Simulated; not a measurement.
Nb2O5:

```
Nb O
1.0
     6.50374   -1.92941    0.00000
     6.50374    1.92941    0.00000
    -0.05884    0.00000    4.01819
Nb O
2 5
Direct
  0.14652 0.14652 0.06806
  0.85348 0.85348 0.93194
  0.31490 0.31490 0.99457
  0.68510 0.68510 0.00543
  0.00000 0.00000 0.00000
  0.14904 0.14904 0.51563
  0.85096 0.85096 0.48437
```

The cell comes from a database or a generator and needn't be the stable form of this composition.

```yaml
Program: an electronic-structure code
Task: relaxation of cell and atoms
Functional: RPBE
Potentials_or_basis: built-in PAW
Cutoff: "420 eV (not typed: the program's choice for these potentials)"
k_mesh: 5 × 5 × 5
Occupations: fermi-dirac, width 0.05 eV
Spin: no spin polarisation
```

At the start: volume 14.41 Å³/atom.

Where does the relaxation end?

It ends after 9 steps and the volume is 14.80 Å³/atom (+2.7 %); space group C2/m (No. 12, to 0.05 Å).

The path:
```csv
step,energy change (eV),largest force (eV/Å),volume (Å³)
1,0.0000,0.5820,100.84
2,-0.0206,0.4142,102.40
3,-0.0269,0.2646,102.54
4,-0.0347,0.0620,103.29
5,-0.0360,0.0154,103.33
6,-0.0361,0.0042,103.34
7,-0.0457,0.0034,103.34
8,-0.0452,0.0070,103.61
9,-0.0460,0.0069,103.61
```

Final structure:
```cif
data_structure
_symmetry_space_group_name_H-M 'P 1'
_symmetry_Int_Tables_number 1
_cell_length_a 6.7935
_cell_length_b 6.7935
_cell_length_c 4.1196
_cell_angle_alpha 90.569
_cell_angle_beta 90.569
_cell_angle_gamma 33.022
_cell_volume 103.61
loop_
_atom_site_label
_atom_site_type_symbol
_atom_site_fract_x
_atom_site_fract_y
_atom_site_fract_z
_atom_site_occupancy
Nb1 Nb 0.14591 0.14591 0.07366 1
Nb2 Nb 0.85409 0.85409 0.92634 1
O1 O 0.31552 0.31552 0.99611 1
O2 O 0.68448 0.68448 0.00389 1
O3 O 0.00000 0.00000 0.00000 1
O4 O 0.14670 0.14670 0.50227 1
O5 O 0.85330 0.85330 0.49773 1
```

Caveat: the plane-wave basis is chosen anew once the cell has moved, so the energies of steps on either side of that aren't comparable; the pressure holds a Pulay correction of +0.5 GPa for the finite cutoff; the PAW data sets come from PBE, with cores solved anew for the run's functional, which leaves a small shift of forces and pressure.

Run time: the RPBE cell relaxation behind this (7 atoms in its input) needed 19 s on 4 threads of Arm Neoverse V2, with a peak memory of 0.48 GiB. Command: `dft run input.yaml --threads 4 --pin off --max-ram 11264MiB --backend cpu --events-out ev --progress --plain --runs-dir out`. The host was shared, and the program was a development build.
